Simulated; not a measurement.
NaRhO$_{2}$: one input, then a changed one

The cell is the one relaxed in the Materials Project (mp-8830), not relaxed further here; entries there can be hypothetical.

First run: DFT, r2SCAN, PAW with the program's default frozen-core files, scalar-relativistic.

Command: `dft run input.yaml --threads 1 --pin off --max-ram 4096MiB --backend cpu --events-out ev --progress --plain --runs-dir out` The run took 28 s on 1 thread of Intel(R) Xeon(R) Platinum 8488C (Sapphire Rapids) (shared host).

```yaml
crystal:
  lattice:
    - [1.5586689691, 0.8998979489, 5.0916889096]
    - [-1.5586689691, 0.8998979489, 5.0916889096]
    - [0.0, -1.7997958978, 5.0916889096]
  atoms:
    - { symbol: Na, position: [0.0, 0.0, 0.0] }
    - { symbol: Rh, position: [0.5, 0.5, 0.5] }
    - { symbol: O, position: [0.76591733, 0.76591733, 0.76591733] }
    - { symbol: O, position: [0.23408267, 0.23408267, 0.23408267] }
kpoints:
  mp_grid: { grid: [9, 9, 9] }
  band_path:
    path:
      - [0.0, 0.0, 0.0]
      - [0.5, 0.5, 0.5]
      - [0.8125089791, 0.1874910209, 0.5]
      - [0.5, -0.1874910209, 0.1874910209]
      - [0.5, 0.0, 0.0]
      - [0.0, 0.0, 0.0]
      - [0.3437455104, -0.3437455104, 0.0]
      - [0.6562544896, 0.0, 0.3437455104]
      - [0.5, 0.0, 0.5]
    npoints: 14
scf:
  occupations: { method: fermi_dirac, width: 0.03 }
hamiltonian:
  xc: r2scan
  pseudopotentials: { kind: paw }
output:
  forces: true
  stress: true
  eigenvalues: true
  efg: { contact_densities: true }
  populations: true
  bader: true
  dos: { projected: true, de: 0.2, e_range: [-14, 8] }
  write_density: true
  write_potential: true
  elf: true
  volumetric_format: npy
```

Result: converged; pressure -0.15 GPa; largest force 0.080 eV/Å; gap on the k mesh 1.81 eV (the mesh can miss the band edges); 7 SCF iterations.

The input is then changed:

```diff
@@ -10,5 +10,5 @@
     - { symbol: O, position: [0.23408267, 0.23408267, 0.23408267] }
 kpoints:
-  mp_grid: { grid: [9, 9, 9] }
+  mp_grid: { grid: [4, 4, 4] }
   band_path:
     path:
@@ -34,9 +34,3 @@
   efg: { contact_densities: true }
   populations: true
-  bader: true
-  dos: { projected: true, de: 0.2, e_range: [-14, 8] }
-  write_density: true
-  write_potential: true
-  elf: true
-  volumetric_format: npy
```

What does the second run give?

It converged; energy at zero smearing +1.4 meV/atom from the first run; pressure -0.14 GPa; largest force 0.079 eV/Å; gap on the k mesh 1.82 eV; 7 SCF iterations.
